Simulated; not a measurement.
**TiCo2: a sublattice moved along a line**

The calculation used an electronic-structure code, DFT PBEsol, scalar-relativistic, plane waves, PAW. The runs took a 420 eV cutoff, a Γ-centred 12×12×12 mesh and Gaussian smearing (0.15 eV). No spin polarisation. A magnetic state may lie lower. Energies are free energies at this smearing, counted from the undisturbed cell; pressure is positive in compression.

Zero of the scan (relaxed at this level; with this scan's settings it stands at 0.1 GPa; it needn't be the usual structure):

```
Ti Co
1.0
     0.00000    3.27632    3.27632
     3.27632    0.00000    3.27632
     3.27632    3.27632    0.00000
Ti Co
2 4
Direct
  0.50000 0.50000 0.50000
  0.75000 0.75000 0.75000
  0.12500 0.12500 0.12500
  0.62500 0.12500 0.12500
  0.12500 0.12500 0.62500
  0.12500 0.62500 0.12500
```

Every Ti atom is moved by x along the Cartesian unit vector (0.302, 0.302, -0.905); the cell and all other atoms stay fixed. The cell is metallic on the mesh throughout.

Task: Over the sampled range (-0.5000 to 0.3750), is the undisturbed cell the lowest point?

Result: Yes, every other sampled point lies higher.

The scan:

```tsv
x (Å)	ΔE (meV/cell)
-0.5000	1012.7
-0.2500	240.4
0.0000	0.0
0.3750	551.5
```

Cost: 4 runs of about 13 core-minutes in all, on Arm Neoverse V2 (shared hosts).